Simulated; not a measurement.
**NbTe2 (C2/m): one cell, many starting occupations (series 2)**

DFT+U has many self-consistent solutions. How far apart do the states of NbTe2 (C2/m) lie when only the starting occupations change? Cell and atoms stay fixed.

Method: DFT r²SCAN+U (U_eff = 1 eV on Nb d), plane waves, PAW.

## Step 1: The starting structure

Symmetry: C2/m, No. 12, monoclinic system. Conventional cell: a = 14.736 Å, b = 3.642 Å, c = 9.375 Å, α = 90.00°, β = 110.41°, γ = 90.00°. Nb (site symmetry m) has 6 Te at 2.69 to 2.90 Å in its first shell of neighbours. Around Nb (site symmetry 2/m) lie 6 Te at 2.84 to 2.88 Å. Te (site symmetry m) is surrounded by 3 Nb at 2.83 to 2.90 Å. Te (site symmetry m) has 3 Nb at 2.76 to 2.88 Å in its first shell of neighbours. Te (site symmetry m) is surrounded by 3 Nb at 2.69 to 2.84 Å.

Structure file:

```
Nb Te
1.0
     7.36821   -1.82100    0.00000
     7.36821    1.82100    0.00000
    -3.27000    0.00000    8.78622
Nb Te
3 6
Direct
  0.63970 0.63970 0.29120
  0.36030 0.36030 0.70880
  0.00000 0.00000 0.00000
  0.29700 0.29700 0.37920
  0.70300 0.70300 0.62080
  0.99610 0.99610 0.69020
  0.00390 0.00390 0.30980
  0.64970 0.64970 0.00960
  0.35030 0.35030 0.99040
```

Magnetic order typed: ferromagnetic.

The runs: random orbitals: single harmonics, second filling; random orbitals: fully mixed, first filling; random orbitals: single harmonics, first filling; random orbitals: fully mixed, one electron more; random orbitals: drawn by pairs, second filling.

An earlier series on this cell reached its lowest free state from «natural orbitals of the symmetric run, filled by rank», perhaps among other starts (it ended with site moments under 0.05 μB).

## Step 2: Random orbitals: single harmonics, second filling

File input.yaml:

```yaml
crystal:
  lattice:
    - [7.36821421, -1.82099993, 0.0]
    - [7.36821421, 1.82099993, 0.0]
    - [-3.26999877, 0.0, 8.78621918]
  atoms:
    - { symbol: Nb, position: [0.6397, 0.6397, 0.2912], spin: 1.0 }
    - { symbol: Nb, position: [0.3603, 0.3603, 0.7088], spin: 1.0 }
    - { symbol: Nb, position: [0.0, 0.0, 0.0], spin: 1.0 }
    - { symbol: Te, position: [0.297, 0.297, 0.3792] }
    - { symbol: Te, position: [0.703, 0.703, 0.6208] }
    - { symbol: Te, position: [0.9961, 0.9961, 0.6902] }
    - { symbol: Te, position: [0.0039, 0.0039, 0.3098] }
    - { symbol: Te, position: [0.6497, 0.6497, 0.0096] }
    - { symbol: Te, position: [0.3503, 0.3503, 0.9904] }
basis:
  ecutwfc: 500
  ecutrho_ratio: 4
kpoints:
  mp_grid: { grid: [5, 5, 2] }
hamiltonian:
  xc: r2scan
  hubbard:
    sites:
      - { site: 0, l: d, u_eff: 1.0, starting_ns: [{ spin: up, occupation_matrix: s0up }, { spin: down, occupation_matrix: s0down }] }
      - { site: 1, l: d, u_eff: 1.0, starting_ns: [{ spin: up, occupation_matrix: s1up }, { spin: down, occupation_matrix: s1down }] }
      - { site: 2, l: d, u_eff: 1.0, starting_ns: [{ spin: up, occupation_matrix: s2up }, { spin: down, occupation_matrix: s2down }] }
    occupation_matrices:
      s0up:
        matrix:
          - [0.02, 0.0, 0.0, 0.0, 0.0]
          - [0.0, 0.02, 0.0, 0.0, 0.0]
          - [0.0, 0.0, 0.02, 0.0, 0.0]
          - [0.0, 0.0, 0.0, 0.97, 0.0]
          - [0.0, 0.0, 0.0, 0.0, 0.02]
      s0down:
        matrix:
          - [0.02, 0.0, 0.0, 0.0, 0.0]
          - [0.0, 0.02, 0.0, 0.0, 0.0]
          - [0.0, 0.0, 0.02, 0.0, 0.0]
          - [0.0, 0.0, 0.0, 0.02, 0.0]
          - [0.0, 0.0, 0.0, 0.0, 0.02]
      s1up:
        matrix:
          - [0.97, 0.0, 0.0, 0.0, 0.0]
          - [0.0, 0.02, 0.0, 0.0, 0.0]
          - [0.0, 0.0, 0.02, 0.0, 0.0]
          - [0.0, 0.0, 0.0, 0.02, 0.0]
          - [0.0, 0.0, 0.0, 0.0, 0.02]
      s1down:
        matrix:
          - [0.02, 0.0, 0.0, 0.0, 0.0]
          - [0.0, 0.02, 0.0, 0.0, 0.0]
          - [0.0, 0.0, 0.02, 0.0, 0.0]
          - [0.0, 0.0, 0.0, 0.02, 0.0]
          - [0.0, 0.0, 0.0, 0.0, 0.02]
      s2up:
        matrix:
          - [0.02, 0.0, 0.0, 0.0, 0.0]
          - [0.0, 0.02, 0.0, 0.0, 0.0]
          - [0.0, 0.0, 0.02, 0.0, 0.0]
          - [0.0, 0.0, 0.0, 0.02, 0.0]
          - [0.0, 0.0, 0.0, 0.0, 0.97]
      s2down:
        matrix:
          - [0.02, 0.0, 0.0, 0.0, 0.0]
          - [0.0, 0.02, 0.0, 0.0, 0.0]
          - [0.0, 0.0, 0.02, 0.0, 0.0]
          - [0.0, 0.0, 0.0, 0.02, 0.0]
          - [0.0, 0.0, 0.0, 0.0, 0.02]
    ns_hold: { iters: 5 }
scf:
  occupations: { method: gaussian, width: 0.05 }
  lower_state_search: "off"
  max_iter: 150
output:
  forces: true
  stress: true
  eigenvalues: true
  populations: true
  hubbard: { sites: [{ site: 0, l: d }, { site: 1, l: d }, { site: 2, l: d }] }
magnetization:
  spin_polarized: true
```

The typed matrices put 0.97 on the chosen orbitals and 0.02 on the others, and are held for 5 cycles.

Run with:

```console
dft run input.yaml --threads 8 --pin off --max-ram 12288MiB --backend cpu --events-out ev --progress --plain --runs-dir out
```

Output (excerpt; [...] marks lines left out):

```text
Warning: crystal.symmetry: narrowed to the stabiliser of the occupation matrices — unitary ops 4 → 2; lowered by the specified shells (site 0, l: d), (site 1, l: d); largest admitted image defect 1.3e-15, smallest excluded 9.5e-1 — at a splitting's scale: the group the occupation [...]
Warning: RAYON_NUM_THREADS=8 ignored (pool sized by the plan → 8); use --threads N
[...]
Nb: projections on atomic orbitals take those of the free atom [Ar 3d10] 4s2 4p6 4d4 5s1, of charge +0.00 (hamiltonian.pseudopotentials.projection_atoms); the dataset's partial waves leave at most 4.9e-6 of an orbital's norm unspanned inside its sphere
Te: projections on atomic orbitals take those of the free atom [Kr] 4d10 5s2 5p4, of charge +0.00 (hamiltonian.pseudopotentials.projection_atoms); the dataset's partial waves leave at most 7.8e-6 of an orbital's norm unspanned inside its sphere
[...]
Pseudopotentials: kind: paw
Pseudopotential: Nb, paw, valence charge 13, recommended cutoff 500 eV (meta_gga), Nb.paw
Pseudopotential: Te, paw, valence charge 16, recommended cutoff 500 eV (meta_gga), Te.paw
Functional definition: r2SCAN
[...]
Crystal: 9 atoms, lattice volume = 235.779 Å³
Basis set: ecut = 500 eV, 5995 PW (Γ), FFT grids on a1−a2, a2, a3, exchange–correlation on 108×240×288 points (64 copies of the dense FFT grid, shifted against one another)
Bands: 83, of which v1, the nominal top of the filled ones, is band 68 counted from 1 (67 counted from 0)
Symmetry: 2 space group operations
k-points: 18 of 50 (time reversal used)
[...]
Starting moments: Σ|m| = 3 μB on 3 of 9 sites
[...]
WARN: hamiltonian.hubbard: on 4 of 6 specified blocks the occupation matrix of this SCF's result fails the test of the specified filling. At site 0 ↑ (sites count from 0 in the list of atoms of the cell that this SCF solves) the least filled combination of the orbitals specified full has [...]
  Nb0 d_4D: site group Cs (m)
  Nb0 d_4D up     Tr n = 2.1599  λ = 0.337 0.430 0.439 0.471 0.483  [x2-y2 0.87 A'(1.00) | z2 0.96 A'(1.00) | yz 1.00 A''(1.00) | xy 1.00 A''(1.00) | xz 0.90 A'(1.00)]
  Nb0 d_4D dn     Tr n = 2.1682  λ = 0.341 0.431 0.439 0.470 0.487  [x2-y2 0.88 A'(1.00) | z2 0.96 A'(1.00) | yz 1.00 A''(1.00) | xy 1.00 A''(1.00) | xz 0.90 A'(1.00)]
  specified occupation → Nb0 d_4D up: matrix, ‖Δ‖_F = 1.0625, Tr Δ = -1.1099, displaced = 1.1726, d_λ = 0.9408; orbital distance = 1.3412
  specified occupation → Nb0 d_4D dn: matrix, ‖Δ‖_F = 0.9318, Tr Δ = -2.0682, displaced = 1.0341, d_λ = 0.9318; orbital distance = 0.0000
  Nb1 d_4D: site group Cs (m)
  Nb1 d_4D up     Tr n = 2.1600  λ = 0.337 0.430 0.439 0.471 0.483  [x2-y2 0.87 A'(1.00) | z2 0.96 A'(1.00) | yz 1.00 A''(1.00) | xy 1.00 A''(1.00) | xz 0.90 A'(1.00)]
  Nb1 d_4D dn     Tr n = 2.1680  λ = 0.341 0.431 0.439 0.470 0.487  [x2-y2 0.88 A'(1.00) | z2 0.96 A'(1.00) | yz 1.00 A''(1.00) | xy 1.00 A''(1.00) | xz 0.90 A'(1.00)]
  specified occupation → Nb1 d_4D up: matrix, ‖Δ‖_F = 0.9960, Tr Δ = -1.1100, displaced = 1.0988, d_λ = 0.9408; orbital distance = 1.4124
  specified occupation → Nb1 d_4D dn: matrix, ‖Δ‖_F = 0.9318, Tr Δ = -2.0680, displaced = 1.0340, d_λ = 0.9318; orbital distance = 0.0000
  Nb2 d_4D: site group C2h (2/m)
  Nb2 d_4D up     Tr n = 2.2339  λ = 0.301 0.417 0.440 0.527 0.550  [x2-y2 0.77 Ag(1.00) | z2 0.77 Ag(1.00) | xy 1.00 Bg(1.00) | yz 1.00 Bg(1.00) | xz 0.62 Ag(1.00)]
  Nb2 d_4D dn     Tr n = 2.1929  λ = 0.298 0.415 0.435 0.501 0.544  [x2-y2 0.77 Ag(1.00) | z2 0.78 Ag(1.00) | xy 1.00 Bg(1.00) | yz 1.00 Bg(1.00) | xz 0.62 Ag(1.00)]
  specified occupation → Nb2 d_4D up: matrix, ‖Δ‖_F = 1.0269, Tr Δ = -1.1839, displaced = 1.1220, d_λ = 0.9195; orbital distance = 1.4142
  specified occupation → Nb2 d_4D dn: matrix, ‖Δ‖_F = 0.9546, Tr Δ = -2.0929, displaced = 1.0464, d_λ = 0.9546; orbital distance = 0.0000
  Tr n, λ and their labels are of the run-group-symmetrised matrices; stabiliser: 4 of 8 elements of G0×{1,Θ} (closed), max defect 9.9e-5 at τ = 9.6e-4
```

Wall time 1.8 min (8 threads of Arm Neoverse V1, shared host); peak memory 2.1 GiB.

Result: no gap, pressure 1.4 GPa, no moment over 0.05 μB in any sphere, largest force component 0.50 eV/Å, 2 symmetry operations imposed. The program reports that the typed filling wasn't kept.

How the shells are filled (orbitals counted by the eigenvalues of the occupation matrices):

| shell | channel | electrons | over 0.8 | 0.2 to 0.8 | under 0.2 |
| --- | --- | --- | --- | --- | --- |
| Nb 4d (atom 1) | up | 2.16 | 0 | 5 | 0 |
| Nb 4d (atom 1) | down | 2.17 | 0 | 5 | 0 |
| Nb 4d (atom 3) | up | 2.23 | 0 | 5 | 0 |
| Nb 4d (atom 3) | down | 2.19 | 0 | 5 | 0 |

## Step 3: Random orbitals: fully mixed, first filling

input.yaml, as its differences from that of step 2:

```diff
@@ -30,7 +30,7 @@
         matrix:
-          - [0.02, 0.0, 0.0, 0.0, 0.0]
-          - [0.0, 0.02, 0.0, 0.0, 0.0]
-          - [0.0, 0.0, 0.02, 0.0, 0.0]
-          - [0.0, 0.0, 0.0, 0.97, 0.0]
-          - [0.0, 0.0, 0.0, 0.0, 0.02]
+          - [0.11692, 0.15144, -0.03029, 0.06663, -0.23322]
+          - [0.15144, 0.25662, -0.04732, 0.10411, -0.3644]
+          - [-0.03029, -0.04732, 0.02946, -0.02082, 0.07288]
+          - [0.06663, 0.10411, -0.02082, 0.06581, -0.16034]
+          - [-0.23322, -0.3644, 0.07288, -0.16034, 0.58118]
       s0down:
@@ -44,7 +44,7 @@
         matrix:
-          - [0.97, 0.0, 0.0, 0.0, 0.0]
-          - [0.0, 0.02, 0.0, 0.0, 0.0]
-          - [0.0, 0.0, 0.02, 0.0, 0.0]
-          - [0.0, 0.0, 0.0, 0.02, 0.0]
-          - [0.0, 0.0, 0.0, 0.0, 0.02]
+          - [0.02771, -0.0591, 0.0137, -0.05653, 0.0197]
+          - [-0.0591, 0.47307, -0.10506, 0.43337, -0.15102]
+          - [0.0137, -0.10506, 0.04436, -0.10049, 0.03502]
+          - [-0.05653, 0.43337, -0.10049, 0.43452, -0.14446]
+          - [0.0197, -0.15102, 0.03502, -0.14446, 0.07034]
       s1down:
@@ -58,7 +58,7 @@
         matrix:
-          - [0.02, 0.0, 0.0, 0.0, 0.0]
-          - [0.0, 0.02, 0.0, 0.0, 0.0]
-          - [0.0, 0.0, 0.02, 0.0, 0.0]
-          - [0.0, 0.0, 0.0, 0.02, 0.0]
-          - [0.0, 0.0, 0.0, 0.0, 0.97]
+          - [0.3996, -0.06025, 0.30127, -0.25307, -0.24101]
+          - [-0.06025, 0.02956, -0.04782, 0.04017, 0.03826]
+          - [0.30127, -0.04782, 0.2591, -0.20085, -0.19128]
+          - [-0.25307, 0.04017, -0.20085, 0.18871, 0.16068]
+          - [-0.24101, 0.03826, -0.19128, 0.16068, 0.17303]
       s2down:
@@ -70,3 +70,3 @@
           - [0.0, 0.0, 0.0, 0.0, 0.02]
-    ns_hold: { iters: 5 }
+    ns_hold: until_converged
 scf:
```

The typed matrices are held until the SCF converges, then released.

Run with:

```console
dft run input.yaml --threads 8 --pin off --max-ram 12288MiB --backend cpu --events-out ev --progress --plain --runs-dir out
```

Output (excerpt; [...] marks lines left out):

```text
Warning: crystal.symmetry: narrowed to the stabiliser of the occupation matrices — unitary ops 4 → 1; lowered by the specified shells (site 0, l: d), (site 1, l: d), (site 2, l: d); largest admitted image defect 2.2e-16, smallest excluded 5.1e-1 — at a splitting's scale: the group the [...]
Warning: RAYON_NUM_THREADS=8 ignored (pool sized by the plan → 8); use --threads N
[...]
Nb: projections on atomic orbitals take those of the free atom [Ar 3d10] 4s2 4p6 4d4 5s1, of charge +0.00 (hamiltonian.pseudopotentials.projection_atoms); the dataset's partial waves leave at most 4.9e-6 of an orbital's norm unspanned inside its sphere
Te: projections on atomic orbitals take those of the free atom [Kr] 4d10 5s2 5p4, of charge +0.00 (hamiltonian.pseudopotentials.projection_atoms); the dataset's partial waves leave at most 7.8e-6 of an orbital's norm unspanned inside its sphere
[...]
[... 4 set-up lines as earlier in the session ...]
[...]
Crystal: 9 atoms, lattice volume = 235.779 Å³
[...]
WARN: hamiltonian.hubbard: on 4 of 6 specified blocks the occupation matrix of this SCF's result fails the test of the specified filling. At site 0 ↑ (sites count from 0 in the list of atoms of the cell that this SCF solves) the least filled combination of the orbitals specified full has [...]
  Nb1 d_4D: site group Cs (m)
  Nb1 d_4D up     Tr n = 2.1598  λ = 0.337 0.430 0.439 0.471 0.483  [x2-y2 0.87 A'(1.00) | z2 0.96 A'(1.00) | yz 1.00 A''(1.00) | xy 1.00 A''(1.00) | xz 0.90 A'(1.00)]
  Nb1 d_4D dn     Tr n = 2.1682  λ = 0.341 0.431 0.439 0.470 0.487  [x2-y2 0.88 A'(1.00) | z2 0.96 A'(1.00) | yz 1.00 A''(1.00) | xy 1.00 A''(1.00) | xz 0.90 A'(1.00)]
  specified occupation → Nb1 d_4D up: matrix, ‖Δ‖_F = 0.9654, Tr Δ = -1.1098, displaced = 1.0700, d_λ = 0.9408; orbital distance = 0.7020
  specified occupation → Nb1 d_4D dn: matrix, ‖Δ‖_F = 0.9318, Tr Δ = -2.0682, displaced = 1.0341, d_λ = 0.9318; orbital distance = 0.0000
  Nb2 d_4D: site group C2h (2/m)
  Nb2 d_4D up     Tr n = 2.2343  λ = 0.301 0.417 0.440 0.527 0.550  [x2-y2 0.77 Ag(1.00) | z2 0.77 Ag(1.00) | xy 1.00 Bg(1.00) | yz 1.00 Bg(1.00) | xz 0.62 Ag(1.00)]
  Nb2 d_4D dn     Tr n = 2.1924  λ = 0.298 0.415 0.435 0.500 0.544  [x2-y2 0.77 Ag(1.00) | z2 0.78 Ag(1.00) | xy 1.00 Bg(1.00) | yz 1.00 Bg(1.00) | xz 0.62 Ag(1.00)]
  specified occupation → Nb2 d_4D up: matrix, ‖Δ‖_F = 0.9886, Tr Δ = -1.1843, displaced = 1.0857, d_λ = 0.9197; orbital distance = 1.2014
  specified occupation → Nb2 d_4D dn: matrix, ‖Δ‖_F = 0.9544, Tr Δ = -2.0924, displaced = 1.0462, d_λ = 0.9544; orbital distance = 0.0000
  Tr n, λ and their labels are of the run-group-symmetrised matrices; stabiliser: 4 of 8 elements of G0×{1,Θ} (closed), max defect 5.2e-5 at τ = 1.2e-3
```

Run time: 3.4 min. Hardware: 8 threads of Arm Neoverse V1, shared host; peak memory 2.4 GiB.

End state: no gap, pressure 1.4 GPa, no moment over 0.05 μB in any sphere, largest force component 0.50 eV/Å, 1 symmetry operation imposed. The program reports that the typed filling wasn't kept.

How the shells are filled (orbitals counted by the eigenvalues of the occupation matrices):

| shell | channel | electrons | over 0.8 | 0.2 to 0.8 | under 0.2 |
| --- | --- | --- | --- | --- | --- |
| Nb 4d (atom 1) | up | 2.16 | 0 | 5 | 0 |
| Nb 4d (atom 1) | down | 2.17 | 0 | 5 | 0 |
| Nb 4d (atom 3) | up | 2.23 | 0 | 5 | 0 |
| Nb 4d (atom 3) | down | 2.19 | 0 | 5 | 0 |

## Step 4: Random orbitals: single harmonics, first filling

input.yaml, as its differences from that of step 3:

```diff
@@ -30,7 +30,7 @@
         matrix:
-          - [0.11692, 0.15144, -0.03029, 0.06663, -0.23322]
-          - [0.15144, 0.25662, -0.04732, 0.10411, -0.3644]
-          - [-0.03029, -0.04732, 0.02946, -0.02082, 0.07288]
-          - [0.06663, 0.10411, -0.02082, 0.06581, -0.16034]
-          - [-0.23322, -0.3644, 0.07288, -0.16034, 0.58118]
+          - [0.02, 0.0, 0.0, 0.0, 0.0]
+          - [0.0, 0.02, 0.0, 0.0, 0.0]
+          - [0.0, 0.0, 0.02, 0.0, 0.0]
+          - [0.0, 0.0, 0.0, 0.02, 0.0]
+          - [0.0, 0.0, 0.0, 0.0, 0.97]
       s0down:
@@ -44,7 +44,7 @@
         matrix:
-          - [0.02771, -0.0591, 0.0137, -0.05653, 0.0197]
-          - [-0.0591, 0.47307, -0.10506, 0.43337, -0.15102]
-          - [0.0137, -0.10506, 0.04436, -0.10049, 0.03502]
-          - [-0.05653, 0.43337, -0.10049, 0.43452, -0.14446]
-          - [0.0197, -0.15102, 0.03502, -0.14446, 0.07034]
+          - [0.02, 0.0, 0.0, 0.0, 0.0]
+          - [0.0, 0.02, 0.0, 0.0, 0.0]
+          - [0.0, 0.0, 0.02, 0.0, 0.0]
+          - [0.0, 0.0, 0.0, 0.97, 0.0]
+          - [0.0, 0.0, 0.0, 0.0, 0.02]
       s1down:
@@ -58,7 +58,7 @@
         matrix:
-          - [0.3996, -0.06025, 0.30127, -0.25307, -0.24101]
-          - [-0.06025, 0.02956, -0.04782, 0.04017, 0.03826]
-          - [0.30127, -0.04782, 0.2591, -0.20085, -0.19128]
-          - [-0.25307, 0.04017, -0.20085, 0.18871, 0.16068]
-          - [-0.24101, 0.03826, -0.19128, 0.16068, 0.17303]
+          - [0.02, 0.0, 0.0, 0.0, 0.0]
+          - [0.0, 0.97, 0.0, 0.0, 0.0]
+          - [0.0, 0.0, 0.02, 0.0, 0.0]
+          - [0.0, 0.0, 0.0, 0.02, 0.0]
+          - [0.0, 0.0, 0.0, 0.0, 0.02]
       s2down:
```

The typed matrices put 0.97 on the chosen orbitals and 0.02 on the others, and are held until the SCF converges, then released.

Run with:

```console
dft run input.yaml --threads 8 --pin off --max-ram 12288MiB --backend cpu --events-out ev --progress --plain --runs-dir out
```

Output (excerpt; [...] marks lines left out):

```text
Warning: crystal.symmetry: narrowed to the stabiliser of the occupation matrices — unitary ops 4 → 2; lowered by the specified shells (site 0, l: d), (site 1, l: d); largest admitted image defect 1.3e-15, smallest excluded 9.5e-1 — at a splitting's scale: the group the occupation [...]
Warning: RAYON_NUM_THREADS=8 ignored (pool sized by the plan → 8); use --threads N
[...]
Nb: projections on atomic orbitals take those of the free atom [Ar 3d10] 4s2 4p6 4d4 5s1, of charge +0.00 (hamiltonian.pseudopotentials.projection_atoms); the dataset's partial waves leave at most 4.9e-6 of an orbital's norm unspanned inside its sphere
Te: projections on atomic orbitals take those of the free atom [Kr] 4d10 5s2 5p4, of charge +0.00 (hamiltonian.pseudopotentials.projection_atoms); the dataset's partial waves leave at most 7.8e-6 of an orbital's norm unspanned inside its sphere
[...]
[... 4 set-up lines as earlier in the session ...]
[...]
Crystal: 9 atoms, lattice volume = 235.779 Å³
[...]
WARN: hamiltonian.hubbard: on 4 of 6 specified blocks the occupation matrix of this SCF's result fails the test of the specified filling. At site 0 ↑ (sites count from 0 in the list of atoms of the cell that this SCF solves) the least filled combination of the orbitals specified full has [...]
  Nb1 d_4D: site group Cs (m)
  Nb1 d_4D up     Tr n = 2.1598  λ = 0.337 0.430 0.439 0.471 0.483  [x2-y2 0.87 A'(1.00) | z2 0.96 A'(1.00) | yz 1.00 A''(1.00) | xy 1.00 A''(1.00) | xz 0.90 A'(1.00)]
  Nb1 d_4D dn     Tr n = 2.1683  λ = 0.341 0.431 0.439 0.470 0.487  [x2-y2 0.88 A'(1.00) | z2 0.96 A'(1.00) | yz 1.00 A''(1.00) | xy 1.00 A''(1.00) | xz 0.90 A'(1.00)]
  specified occupation → Nb1 d_4D up: matrix, ‖Δ‖_F = 1.0625, Tr Δ = -1.1098, displaced = 1.1725, d_λ = 0.9408; orbital distance = 1.3412
  specified occupation → Nb1 d_4D dn: matrix, ‖Δ‖_F = 0.9319, Tr Δ = -2.0683, displaced = 1.0341, d_λ = 0.9319; orbital distance = 0.0000
  Nb2 d_4D: site group C2h (2/m)
  Nb2 d_4D up     Tr n = 2.2343  λ = 0.301 0.417 0.440 0.527 0.550  [x2-y2 0.77 Ag(1.00) | z2 0.77 Ag(1.00) | xy 1.00 Bg(1.00) | yz 1.00 Bg(1.00) | xz 0.62 Ag(1.00)]
  Nb2 d_4D dn     Tr n = 2.1924  λ = 0.298 0.415 0.435 0.500 0.544  [x2-y2 0.77 Ag(1.00) | z2 0.78 Ag(1.00) | xy 1.00 Bg(1.00) | yz 1.00 Bg(1.00) | xz 0.62 Ag(1.00)]
  specified occupation → Nb2 d_4D up: matrix, ‖Δ‖_F = 0.9881, Tr Δ = -1.1843, displaced = 1.0910, d_λ = 0.9197; orbital distance = 0.8727
  specified occupation → Nb2 d_4D dn: matrix, ‖Δ‖_F = 0.9544, Tr Δ = -2.0924, displaced = 1.0462, d_λ = 0.9544; orbital distance = 0.0000
  Tr n, λ and their labels are of the run-group-symmetrised matrices; stabiliser: 4 of 8 elements of G0×{1,Θ} (closed), max defect 1.0e-4 at τ = 1.3e-3
```

Run time: 2.3 min. Hardware: 8 threads of Arm Neoverse V1, shared host; peak memory 2.1 GiB.

Result: no gap, pressure 1.4 GPa, no moment over 0.05 μB in any sphere, largest force component 0.50 eV/Å, 2 symmetry operations imposed. The program reports that the typed filling wasn't kept.

How the shells are filled (orbitals counted by the eigenvalues of the occupation matrices):

| shell | channel | electrons | over 0.8 | 0.2 to 0.8 | under 0.2 |
| --- | --- | --- | --- | --- | --- |
| Nb 4d (atom 1) | up | 2.16 | 0 | 5 | 0 |
| Nb 4d (atom 1) | down | 2.17 | 0 | 5 | 0 |
| Nb 4d (atom 3) | up | 2.23 | 0 | 5 | 0 |
| Nb 4d (atom 3) | down | 2.19 | 0 | 5 | 0 |

(Continued in part 2 of 2.)
